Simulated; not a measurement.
Crystal: MnGaGe.

```
Ge Ga Mn
1.0
     3.94596    0.00000    0.00000
     0.00000    3.94596    0.00000
     0.00000    0.00000    5.91088
Ge Ga Mn
2 2 2
Direct
  0.50000 0.00000 0.71905
  0.00000 0.50000 0.28095
  0.50000 0.00000 0.29623
  0.00000 0.50000 0.70377
  0.50000 0.50000 0.00000
  0.00000 0.00000 0.00000
```

The cell is a database's computed one.

Base run:

- Program: an electronic-structure code
- Functional: PBEsol
- Potentials or basis: built-in PAW
- Cutoff: 420 eV (not typed: the program's choice for these potentials)
- k mesh: 7 × 7 × 5
- Occupations: fermi-dirac, width 0.05 eV
- Spin: collinear spin, random start
- Starting moments: [0.0, 0.0, 0.0, 0.0, -2.46, -1.82] μB

Its results: band gap on the k mesh none (metal or under the smearing width); pressure -6.2 GPa; largest force 0.313 eV/Å.

Q: After a change of settings the same cell gave: band gap on the k mesh none (metal or under the smearing width); pressure -10.8 GPa; largest force 1.411 eV/Å. Which change was it?
A. spin from collinear spin, random start to collinear spin, ferromagnetic start; moments at the start from [0.0, 0.0, 0.0, 0.0, -2.46, -1.82] to [0.0, 0.0, 0.0, 0.0, 4.0, 4.0]
B. spin from collinear spin, random start to collinear spin, ferromagnetic start; moments at the start from [0.0, 0.0, 0.0, 0.0, -2.46, -1.82] to [0.0, 0.0, 0.0, 0.0, 5.5, 5.5]
C. spin from collinear spin, random start to collinear spin, ferrimagnetic start; moments at the start from [0.0, 0.0, 0.0, 0.0, -2.46, -1.82] to [0.0, 0.0, 0.0, 0.0, 4.0, -2.0]
D. spin from collinear spin, random start to no spin polarisation

A: D.

Caveats: the PAW data sets come from PBE, with cores solved anew for the run's functional, which leaves a small shift of forces and pressure; forces of over 1 eV/Å show positions far from the minimum, so gaps and moduli don't describe the material at rest (some runs).

Cost: 5 timed runs behind this (PBEsol single point; inputs of 6 atoms) took 1.6 to 8.3 s of wall time each (median 6.6 s), on 2 threads of AMD EPYC 9R45 (Zen 5). Launch command: `dft run input.yaml --threads 2 --pin off --max-ram 5632MiB --backend cpu --events-out ev --progress --plain --runs-dir out`. The hosts were shared with other jobs. The program was a development build.
